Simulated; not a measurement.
**Structures of B₂Ru: which is lowest?**

Plane-wave DFT with scalar-relativistic PAW potentials, cutoff 420 eV, Γ-centred meshes chosen by cell and gap, Gaussian smearing with energies taken to zero width. Every cell was relaxed (cell and atoms) in a run of its own, within the symmetry of its start. Functional: PBEsol.

Relaxed structures (starts from databases or built by putting these elements on another compound's sites):
A. I4/mmm, 3 atoms in the computed cell, a = 2.724 Å, c = 6.811 Å; sites (symmetry × multiplicity) B 4mm × 4, Ru 4/mmm × 2; start: built
B. Fddd, 6 atoms in the computed cell, a = 3.965 Å, b = 6.637 Å, c = 7.989 Å; sites (symmetry × multiplicity) B ..2 × 16, Ru 222 × 8; start: built
C. Pmmn, 6 atoms in the computed cell, a = 2.852 Å, b = 4.623 Å, c = 4.023 Å; sites (symmetry × multiplicity) B m.. × 4, Ru mm2 × 2; start: database

Question: Rank them by energy. Could pressure change the order?

Answer:
```tsv
structure	group	E − E(lowest) (meV/atom)	V (Å³/atom)	gap on mesh (eV)
C	Pmmn	0.0	8.84	0.00
B	Fddd	147	8.76	0.00
A	I4/mmm	352	8.43	0.00
```

C is lowest, 147 meV/atom under B. A is denser by 0.42 Å³/atom, so pressure favours it: ΔE/ΔV, with ΔE in eV and 1 eV/Å³ = 160.2 GPa, gives about 136 GPa for equal enthalpy if both cells were rigid; at such pressures compression changes ΔV much, so this is a scale only. Other structures may lie lower than all of these, and vibrations aren't counted.

Timing: 3 timed runs behind this (PBEsol cell relaxation; inputs of 3 to 6 atoms) took 43 s to 2.4 min of wall time each, on one thread of various AMD EPYC and Intel Xeon processors. Launch command: `dft run input.yaml --threads 1 --pin off --max-ram 2560MiB --backend cpu --events-out ev --progress --plain --runs-dir out`. The hosts were shared with other jobs. The program was a development build.
